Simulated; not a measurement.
Input and command of a calculation (plane waves; scalar-relativistic PAW potentials unless the input names others):

```yaml
crystal:
  lattice:
    - [0.0, -2.7866632409, -2.7866632409]
    - [-2.7866632409, 0.0, -2.7866632409]
    - [2.7866632409, 2.7866632409, -5.5733264819]
  atoms:
    - { symbol: Ba, position: [0.0, 0.0, 0.0] }
    - { symbol: Ba, position: [0.5, 0.5, 0.5] }
    - { symbol: O, position: [0.75, 0.75, 0.75] }
    - { symbol: O, position: [0.25, 0.25, 0.25] }
basis:
  ecutwfc: 420
kpoints:
  mp_grid: { grid: [12, 12, 8] }
hamiltonian:
  XC: pbe
scf:
  occupations: { method: gaussian, width: 0.05 }
  max_iter: 80
output:
  forces: true
  eigenvalues: true
  stress: true
```

```bash
dft run input.yaml --threads 2 --pin off --max-ram 5120MiB --backend cpu --events-out ev --progress --plain --runs-dir out
```

Task: What will the program do with this input?

Result: The program refuses it, because of a misspelt key (the key hamiltonian.xc typed as XC). With the key spelt rightly it is accepted.

Abridged log:
```
Error: YAML parse error: error: line 16 column 3: unknown field `XC`, expected one of xc, dispersion, noncollinear_xc, pseudopotentials, hubbard, deformation_potential_offset, integrals
  --> <input>:16:3
   |
14 |   mp_grid: { grid: [12, 12, 8] }
15 | hamiltonian:
16 |   XC: pbe
   |   ^ unknown field `XC`, expected one of xc, dispersion, noncollinear_xc, pseudopotentials, hubbard, deformation_potential_offset, integrals
17 | scf:
18 |   occupations: { method: gaussian, width: 0.05 }
   |
```